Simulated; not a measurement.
Runs of the program on LaN. Symmetry: P4/nmm, No. 129, tetragonal system. Conventional cell: a = 4.458 Å, b = 4.458 Å, c = 3.756 Å, α = 90.00°, β = 90.00°, γ = 90.00°. La (site symmetry 4mm) is surrounded by 4 N at 2.44 Å. N (site symmetry -4m2) has 4 La at 2.44 Å as nearest neighbours. The cell comes from a database or a generator and needn't be the stable form of this composition.

```csv
task,level,cell,k mesh,points for each segment of the path,gap on the mesh (eV),pressure (GPa),relaxed volume (Å³/atom),largest force (eV/Å)
band structure,HSE06,as given,4 × 4 × 6,4,(a),-2.0,-,0.21
relaxation of cell and atoms,HSE06,relaxed,4 × 4 × 4,-,2.41,0.0,18.29,-
band structure,PBE0,as given,4 × 4 × 6,4,3.14,-1.9,-,0.19
relaxation of cell and atoms,PBE0,relaxed,4 × 4 × 4,-,(b),0.0,18.27,-
```

Alike in all rows: potentials or basis built-in PAW; no spin polarisation; cutoff (eV) 420; smearing fermi-dirac 0.05 eV.

**Question.** Fill in the values left out.

**Answer.** (a) 2.44; (b) 3.10.

Caveats: the magnetic or orbital state may not be the lowest; spin-orbit coupling is left out, which moves the levels of the heavy elements; the PAW data sets come from PBE, with cores solved anew for the run's functional, which leaves a small shift of forces and pressure; the thresholds are loose for stress (some runs); the plane-wave basis is chosen anew once the cell has moved, so the energies of steps on either side of that aren't comparable (some runs).

A k mesh can miss the band edges, and the runs leave out spin-orbit coupling on La.

Wall times with 4 atoms in the input: PBE0 band structure, 59 s; HSE06 cell relaxation, 79 s; HSE06 band structure, 81 s; PBE0 cell relaxation, 1.9 min. They ran on one NVIDIA H100 GPU, with 2 threads of AMD EPYC 7R13 (Zen 3). This isn't a like-for-like benchmark. The hosts were shared with other jobs. The program was a development build.
